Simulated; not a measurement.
Si2Ni (Fm-3m) under several functionals

Plane-wave DFT with scalar-relativistic PAW potentials. The same structure was relaxed (cell and atoms, symmetry kept) in separate runs at each level. No spin polarisation.

**Question.** How do the levels LDA, PBE, PBE+D3(BJ), PBEsol, r2SCAN compare?

**Answer.**
| level | cutoff (eV) | k mesh | V (Å³/atom) | a (Å) | B0 (GPa) |
| --- | --- | --- | --- | --- | --- |
| LDA | 420 | 14×14×14 | 12.775 | 5.352 | – |
| PBE+D3(BJ) | 420 | 14×14×14 | 12.989 | 5.382 | – |
| r2SCAN | 500 | 14×14×14 | 13.021 | 5.386 | 160 |
| PBEsol | 420 | 14×14×14 | 13.059 | 5.391 | 159 |
| PBE | 420 | 14×14×14 | 13.467 | 5.447 | 146 |

The usual order of volumes, LDA < PBEsol < PBE, holds here (12.775, 13.059, 13.467 Å³/atom). As a rule LDA overbinds; PBEsol, built on the gradient expansion of slowly varying densities, lies between LDA and PBE; PBE's stronger gradient term for exchange weakens bonds. Adding D3 to PBE changes the volume by -3.5 %; the term is attractive, so it pulls cells in. In metals the pairwise form ignores screening by the conduction electrons and often pulls in too far. r2SCAN lies 3.3 % under PBE in volume. B0 goes from 160.0 to 145.6 GPa as the volume grows by 3.4 %; on one curve with B' = 4.5 the volume alone, B ∝ V^(−B'), would give 137.7 GPa, and the rest of the difference is the functional's own stiffness.

Run times: 17 of the runs behind this (inputs of 3 atoms) took 3 to 42 s of wall time each (median 9.9 s), on one thread of various AMD EPYC, Arm Neoverse and Intel Xeon processors. For example: PBE single point (4 runs), 3 to 3.3 s each; r2SCAN cell relaxation, 42 s. Each time covers all that its run computed. The hosts were shared, so the times are rough. The program was a development build.
